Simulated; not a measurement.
Crystal: AlP.

```
P Al
1.0
     0.00000    2.72550    2.72550
     2.72550    0.00000    2.72550
     2.72550    2.72550    0.00000
P Al
1 1
Direct
  0.75000 0.75000 0.75000
  0.00000 0.00000 0.00000
```

Base run:

| Item | Value |
| --- | --- |
| Program | unnamed code |
| Functional | PBE |
| Potentials or basis | all-electron PAW datasets made for the crystal |
| Cutoff | 180 eV (chosen from the basis error) |
| k mesh | 6 × 6 × 6 |
| Occupations | fermi-dirac, width 0.05 eV |
| Spin | no spin polarisation |

Its results: band gap on the k mesh 1.57 eV, indirect (least direct gap 3.34 eV); pressure 2.7 GPa.

Problem. The run is repeated on the same cell with these changes: functional from PBE to HSE06; cutoff from 180 eV (chosen from the basis error) to 290 eV (chosen from the basis error). What comes out?

Solution. Band gap on the k mesh 2.26 eV, indirect (least direct gap 4.29 eV); pressure 1.3 GPa.

HSE06 gives the wider gap, since exact exchange removes part of the self-interaction.

A k mesh can miss the band edges.

The runs don't all hold the same shells in valence.

Wall-clock times with 2 atoms in the input: PBE single point, 2.3 s; HSE06 single point, 98 s. They ran on one thread of Arm Neoverse V2. The times give a sense of scale, and aren't a controlled comparison. The hosts were shared with other jobs. The program was a development build.
